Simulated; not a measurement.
## Band structure of YCo₅

```xyz
6
Lattice="4.9420 0.0000 0.0000 -2.4710 4.2799 0.0000 0.0000 0.0000 3.9760" Properties=species:S:1:pos:R:3 pbc="T T T"
Y     0.0000    0.0000    0.0000
Co    0.0000    2.8533    0.0000
Co    2.4710    1.4266    0.0000
Co    2.4710    0.0000    1.9880
Co    1.2355    2.1399    1.9880
Co   -1.2355    2.1399    1.9880
```

Atoms are numbered in the order listed.

The cell is COD entry 1524434, as deposited and not checked against the literature; nothing was relaxed.

The magnetic state is the one reached from the start moments; no search over orders was made, so it needn't be the ground state.

Computed with an electronic-structure code, DFT, PBE, all-electron LAPW, scalar-relativistic.

Settings: a Γ-centred 8×8×9 k mesh, Fermi–Dirac smearing of 0.03 eV, basis error target 1 meV/atom, spin-polarised from start moments Co2 2, Co3 2, Co4 2, Co5 2, Co6 2 μB, ending with a cell moment of 7.24 μB.

Points in fractions of the reciprocal vectors of this cell: Γ (0, 0, 0), M (0.5, 0, 0), K (0.333, 0.333, 0), A (0, 0, 0.5), L (0.5, 0, 0.5), H (0.333, 0.333, 0.5). The path joins them by straight lines in the order Γ–M–K–Γ–A–L–H–A–L; legs that retrace an earlier one aren't tabulated. Energies are in eV from the Fermi level.

Q: Is there a gap?

A: none: bands cross the Fermi level, a metal.

Q: List the levels between -20 and 9 eV at the symmetry points.

A: 
Γ spin-up: -7.88, -4.98, -3.89 (×2), -3.81 (×2), -3.68, -3.66, -3.50 (×2), -3.12, -2.71 (×2), -2.38 (×2), -2.02 (×2), -1.99, -1.78, -1.63 (×2), -1.35 (×2), -0.51 (×3), 0.92, 1.16 (×2), 1.39, 2.05, 2.43 (×2), 4.21 (×2), 7.83, 8.15 (×2)
Γ spin-down: -7.88, -3.89, -3.17 (×2), -3.01, -2.62 (×2), -2.52, -2.26, -2.21 (×2), -1.34 (×2), -1.18 (×2), -0.37, -0.32 (×2), -0.01 (×2), 0.16 (×2), 0.25, 1.21 (×2), 1.22, 1.32, 1.82, 2.13 (×2), 2.48, 2.64 (×2), 4.30 (×2), 8.33, 8.38 (×2)
M spin-up: -6.21, -5.49, -4.12, -3.84, -3.78, -3.64, -3.56, -3.51, -3.33, -3.23, -3.17, -2.96, -2.83, -2.52, -2.30, -2.15, -1.96, -1.87, -1.81, -1.78, -1.74, -1.73, -1.54, -1.51, -1.49, -1.39, -0.51, 0.11, 1.22, 1.97, 2.58, 2.96, 3.94, 5.73, 6.00, 7.38, 7.54, 8.12
M spin-down: -6.06, -5.48, -3.13, -2.96, -2.64, -2.60, -2.47, -2.29, -2.08, -1.83, -1.81, -1.76, -1.70, -1.70, -1.13, -1.07, -0.99, -0.28, -0.05, -0.04, 0.01, 0.05, 0.07, 0.19, 0.25 (×2), 0.75, 1.21, 2.35, 2.41, 2.90, 3.20, 4.05, 6.02, 6.47, 7.63, 7.91, 8.29
K spin-up: -5.70 (×2), -4.02 (×2), -3.75, -3.61, -3.59, -3.49 (×2), -3.13, -3.01, -2.90 (×2), -2.64 (×2), -1.96 (×2), -1.86, -1.80, -1.79 (×2), -1.69 (×2), -1.53, -1.29 (×2), -0.97, -0.51, 1.75, 2.75 (×2), 2.77 (×2), 7.34 (×2), 7.48 (×2), 8.13 (×2), 8.52
K spin-down: -5.56 (×2), -3.80, -2.85 (×2), -2.50, -2.29, -2.17 (×2), -1.83 (×2), -1.79, -1.59, -1.57 (×2), -0.84, -0.73 (×2), -0.14 (×2), 0.00, 0.11, 0.14 (×2), 0.32 (×2), 0.75, 1.20, 2.05, 3.06 (×4), 7.67 (×2), 7.85 (×2), 8.36 (×2), 8.85
A spin-up: -5.84, -5.25, -4.77, -4.18 (×2), -3.58, -3.45 (×2), -3.01 (×2), -2.57 (×2), -2.54 (×2), -2.52, -2.46, -1.97 (×2), -1.82, -1.53 (×2), -1.19 (×2), -1.08, -0.53 (×2), -0.51, 0.03 (×2), 0.83, 0.93 (×2), 5.10, 6.36, 6.79 (×2), 7.49, 7.88 (×2)
A spin-down: -5.59, -5.28, -3.75, -3.11 (×2), -2.49, -2.10 (×2), -1.63 (×2), -1.57 (×2), -1.44 (×2), -1.28, -1.05, -0.44 (×2), 0.18, 0.21 (×2), 0.22 (×2), 0.60 (×2), 0.61, 0.87, 1.19 (×2), 1.22, 1.26 (×2), 4.92, 7.08, 7.52, 7.53 (×2), 8.25 (×2)
L spin-up: -5.04, -4.57, -4.14, -4.03, -3.95, -3.93, -3.51, -3.22, -3.10, -3.01, -2.94, -2.90, -2.85, -2.77, -2.68, -2.40, -2.39, -2.29, -1.90, -1.60, -1.59, -1.58, -1.54, -1.29, -1.12, -0.63, -0.54, -0.50, -0.12, 1.81, 2.11, 2.22, 3.61, 3.66, 5.39, 5.42, 8.24, 8.98
L spin-down: -4.78, -4.01, -3.65, -3.45, -3.33, -2.98, -2.22, -2.19, -1.76, -1.67, -1.64, -1.62, -1.56, -1.54, -1.46, -1.35, -1.23, -0.95, -0.37, 0.03, 0.08, 0.10, 0.18, 0.47, 0.55, 0.64, 0.80, 1.18, 1.29, 2.49, 2.57, 2.61, 3.91, 3.92, 5.33, 5.49, 8.52
H spin-up: -4.55 (×2), -4.35 (×2), -3.95, -3.92, -3.37, -3.30 (×2), -3.28 (×2), -2.63 (×2), -2.60 (×2), -2.46, -2.07, -1.85, -1.73 (×2), -1.65, -1.51, -1.47 (×2), -1.31, -0.86 (×2), 0.04 (×2), 0.51, 1.25, 3.87 (×2), 4.09 (×2), 5.38
H spin-down: -4.24 (×2), -3.81 (×2), -3.02, -2.95, -2.05, -2.04 (×2), -1.97 (×2), -1.41 (×2), -1.33 (×2), -1.32, -1.16, -0.50 (×2), -0.32, -0.02, 0.07, 0.25 (×2), 0.55, 0.74 (×2), 1.29, 1.37 (×2), 2.15, 4.04 (×2), 4.31 (×2), 5.27

The run behind this (6 atoms in its input) took 4 min (wall time) on 2 threads (processor not recorded). The program was a development build.
